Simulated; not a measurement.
V: equation of state with r2SCAN+D3(BJ)

The system is V.

```
CELL_PARAMETERS angstrom
-1.51435 1.51435 1.51435
1.51435 -1.51435 1.51435
1.51435 1.51435 -1.51435
ATOMIC_POSITIONS crystal
V 0.00000 0.00000 0.00000
```

```yaml
Program: an electronic-structure code
Task: equation of state
Functional: r2SCAN
Dispersion: D3(BJ)
Potentials_or_basis: built-in PAW
Cutoff: 500 eV
Density_cutoff: 2000 eV
k_mesh: 12 × 12 × 12
Occupations: fermi-dirac, width 0.05 eV
Spin: collinear spin, ferromagnetic start
Starting_moments: "[2.0] μB"
```

| Property | Result |
| --- | --- |
| Equilibrium volume | 13.08 Å³/atom (rough: see the caveat) |
| Bulk modulus | 191 GPa (rough) |

Energy against volume, from the lowest point:
```csv
volume (Å³/atom),energy (meV/atom)
13.058,0.00
13.336,3.00
13.613,12.35
13.891,27.54
14.169,48.02
14.447,73.23
14.725,102.72
```

All runs of the series together: 44 s on 2 threads of Arm Neoverse N1, on a shared host.

Caveat: the magnetic or orbital state may not be the lowest; the minimum lies near or beyond the end of the volumes run; the PAW data sets were made with another functional, which shifts forces and pressure a little.
